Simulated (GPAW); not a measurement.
The system is Au.

```
Au
1.0
     0.00000    2.03500    2.03500
     2.03500    0.00000    2.03500
     2.03500    2.03500    0.00000
Au
1
Direct
  0.00000 0.00000 0.00000
```

```yaml
Program: GPAW 26.7.0
Task: relaxation of cell and atoms
Functional: RPBE
Dispersion: D3(BJ)
Potentials_or_basis: the program's PAW data sets (release 1.2.1) made for this functional
Cutoff: 600 eV
Basis: pw
k_mesh: 11 × 11 × 11
Occupations: fermi-dirac, width 0.05 eV
Spin: no spin polarisation
```

At the start: pressure -23.4 GPa; volume 16.85 Å³/atom.

Task: How do energy, volume and symmetry change on relaxing?

Result: Over 3 steps the energy falls by 134.5 meV/atom and the volume is 15.19 Å³/atom (-9.9 %); space group Fm-3m (No. 225, to 0.05 Å).

The path:
```csv
step,energy change (eV),largest force (eV/Å),pressure (GPa),volume (Å³)
1,0.0000,0.0000,-23.36,16.85
2,-0.1344,0.0000,0.35,15.17
3,-0.1345,0.0000,-0.07,15.19
```

Final structure:
```
Au
1.0
     0.00000    1.96572    1.96572
     1.96572    0.00000    1.96572
     1.96572    1.96572    0.00000
Au
1
Direct
  0.00000 0.00000 0.00000
```

Caveat: with this Au data set, volumes or pressures lay over 1.5 % or 2 GPa off other programs in two to four cells of ten; the real-space grid changes only in steps as the cell moves; pairwise dispersion overbinds metals, which lowers pressure and volume.

Time and hardware: the RPBE+D3(BJ) cell relaxation behind this took 23 s on one thread of Arm Neoverse V1. The host was shared with other jobs, which can slow a run.
